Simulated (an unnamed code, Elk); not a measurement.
## unnamed-code LAPW against Elk on LaAg

```
La Ag
1.0
     3.80799    0.00000    0.00000
     0.00000    3.80799    0.00000
     0.00000    0.00000    3.81828
La Ag
1 1
Direct
  0.50000 0.50000 0.50000
  0.00000 0.00000 0.00000
```

Atoms are numbered in the order listed.

The cell is the one relaxed in the Materials Project (mp-1948), not relaxed further here; entries there can be hypothetical.

No spin–orbit coupling, which matters for the heavy atoms here.

All numbers are computed: DFT, PBE, all-electron LAPW, scalar-relativistic (unnamed code); DFT, PBE, all-electron APW+lo, Dirac cores, scalar-relativistic bands (Elk 11.2.3 with local patches).

For LAPW: a Γ-centred 10×10×10 k mesh, Fermi–Dirac smearing of 0.05 eV, basis error target 1 meV/atom, no spin polarisation. Elk uses a Γ-centred 8×8×8 k mesh, Fermi–Dirac smearing of 0.0544 eV, R·Kmax = 8 on the mean sphere radius, lmax = 10; local orbitals for empty d or f shells were added to the species files.

Levels are in eV from the Fermi level of each run, named by the unnamed code's filling and matched by band index.

```json
{"quantity": "third level below zero at M (0.500, 0.500, 0.000)", "unnamed code": "-4.852", "Elk": "-4.877", "difference": "-0.025"}
{"quantity": "highest filled level at M (0.500, 0.500, 0.000)", "unnamed code": "-2.557", "Elk": "-2.590", "difference": "-0.033"}
{"quantity": "lowest empty level at M (0.500, 0.500, 0.000)", "unnamed code": "0.831", "Elk": "0.809", "difference": "-0.022"}
{"quantity": "third empty level at M (0.500, 0.500, 0.000)", "unnamed code": "0.859", "Elk": "0.841", "difference": "-0.018"}
{"quantity": "third level below zero at A (0.500, 0.500, 0.500)", "unnamed code": "-1.633", "Elk": "-1.662", "difference": "-0.029"}
{"quantity": "highest filled level at A (0.500, 0.500, 0.500)", "unnamed code": "-1.624", "Elk": "-1.652", "difference": "-0.028"}
{"quantity": "lowest empty level at A (0.500, 0.500, 0.500)", "unnamed code": "0.096", "Elk": "0.061", "difference": "-0.035"}
{"quantity": "third level below zero at X (0.000, 0.500, 0.000)", "unnamed code": "-2.195", "Elk": "-2.223", "difference": "-0.028"}
{"quantity": "highest filled level at X (0.000, 0.500, 0.000)", "unnamed code": "-0.081", "Elk": "-0.099", "difference": "-0.018"}
{"quantity": "lowest empty level at X (0.000, 0.500, 0.000)", "unnamed code": "1.332", "Elk": "1.308", "difference": "-0.024"}
```

Problem. How closely do the listed levels (all under 8 eV) agree, and where least?

Solution. On average within 26 meV; the largest difference is 35 meV, for the lowest empty level at A (0.500, 0.500, 0.500). Mesh, smearing or basis can differ between the runs, so the differences give a measure of numerical error and don't rank the programs.

Wall-clock times with 2 atoms in the input: unnamed code, 39 s on one thread (processor not recorded). The times give a sense of scale. Some hosts were shared, so the times are rough. The unnamed code was a development build.
